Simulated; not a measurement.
A plane-wave DFT run (scalar-relativistic PAW potentials unless the input names others): input and command.

```yaml
crystal:
  lattice:
    - [0.0, 2.13515, 2.13515]
    - [2.13515, 0.0, 2.13515]
    - [2.13515, 2.13515, 0.0]
  atoms:
    - { symbol: Mg, position: [-0.0210758026, 0.0210758026, 0.0210758026] }
    - { symbol: O, position: [0.5, 0.5, 0.5] }
basis:
  ecutwfc: 420
kpoints:
  mp_grid: { grid: [10, 10, 10] }
hamiltonian:
  xc: pbesol
scf:
  max_iter: 100
output:
  forces: true
  eigenvalues: true
  stress: true
```

```bash
dft run input.yaml --threads 1 --pin off --max-ram 1331MiB --backend cpu --events-out ev --progress --plain --runs-dir out
```

Q: What is wrong with this input?

A: The program refuses it, because of no occupation method (scf.occupations: {"method": "gaussian", "width": 0.02} → not typed). With the sound run's settings it is accepted.

Abridged log:
```
Error: YAML parse error: `scf.occupations.method` is required: fixed only where the cell keeps a band gap throughout the run, explicit beside scf.occupations.values (under evaluate: without them), else a smearing such as fermi_dirac (scf.occupations.width is optional; its entry in the input reference gives the default)
```